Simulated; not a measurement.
A series in volume per atom on MgSe

Periodic Kohn-Sham DFT of a crystal at fixed atoms; pressure and stress are positive in compression; the energy is the free energy less that of spherical unpolarised free atoms; site moments are those in the method's own spheres, positive along +z. The results are calculated, by an electronic-structure code.

Cell of the first row (space group P6_3mc, No. 186):
```
cell vectors (Å)
   4.1353     0.0000     0.0000
  -2.0676     3.5813     0.0000
   0.0000     0.0000     6.6776
atoms (fractions of the cell vectors)
Mg  0.66667  0.33333  0.49831
Mg  0.33333  0.66667  0.99831
Se  0.66667  0.33333  0.87669
Se  0.33333  0.66667  0.37669
```

Settings of every row: method all-electron PAW; functional PBEsol; relativity scalar; k mesh 7x7x4; filling fermi-dirac; smearing width 0.01 eV; nucleus gaussian.

Atom start moment: 0 on all atoms.

Limits: the cell comes from a prototype or a list of computed structures and needn't be the stable phase.

| row | volume per atom (Å³) | pressure (GPa) |
| --- | --- | --- |
| 1 | 24.723 | ? |
| 2 | 25.249 | 1.794 |
| 3 | 25.775 | 0.71 |
| 4 | 26.038 | 0.209 |
| 5 | 26.301 | -0.268 |
| 6 | 26.564 | -0.72 |
| 7 | 26.827 | -1.151 |
| 8 | 27.353 | -1.948 |
| 9 | 27.879 | -2.668 |

Question: what pressure should row 1 give?

Worked fit of pressure. Take u = (V_r/V)^(2/3) − 1 with V_r = 26.432 Å³ an atom, which is twice the finite (Eulerian) strain; such expansions in the strain, on which the Birch-Murnaghan equation of state is built, carry the rest volume and the bulk modulus. The shown rows have u = 0.031, 0.01692, 0.01006, 0.00332, -0.00332, -0.00984, -0.02258, -0.03491. Least squares give pressure = −0.496 + 68.248 × u + 177.35 × u² + 130 × u³ GPa; a parabola predicts inner rows, each left out in turn, worse (root mean square 0.0013 against 0.00061 GPa). The rows lie off it by 0.000, 0.000, 0.000, -0.001, 0.001, 0.000, 0.000, 0.000. The pressure vanishes at u = 0.0071, or V = 26.15 Å³ an atom, and there the bulk modulus at fixed shape and fractions is B = −V dP/dV = (2/3)(1 + u) dP/du = 47.5 GPa. Letting shape and atoms relax would as a rule lower it, by much in layered, chain or molecular crystals. The withheld row has u = 0.04557, so the fit gives −0.496 + 68.248 × (0.04557) + 177.35 × (0.04557)² + 130 × (0.04557)³ = 2.995 GPa.

The calculation gave 2.995 GPa. The fit meets it to the printed digit. This row lies beyond the range of the fit.

Time and hardware: 9 timed runs behind this (inputs of 4 atoms) took 9.8 to 30 s of wall time each (median 11 s), on one thread of Arm Neoverse V1. Launch command: `dft run input.yaml --threads 1 --pin off --max-ram 6144MiB --backend cpu --events-out ev --progress --plain --runs-dir out`. The hosts were shared, and the program was a development build.
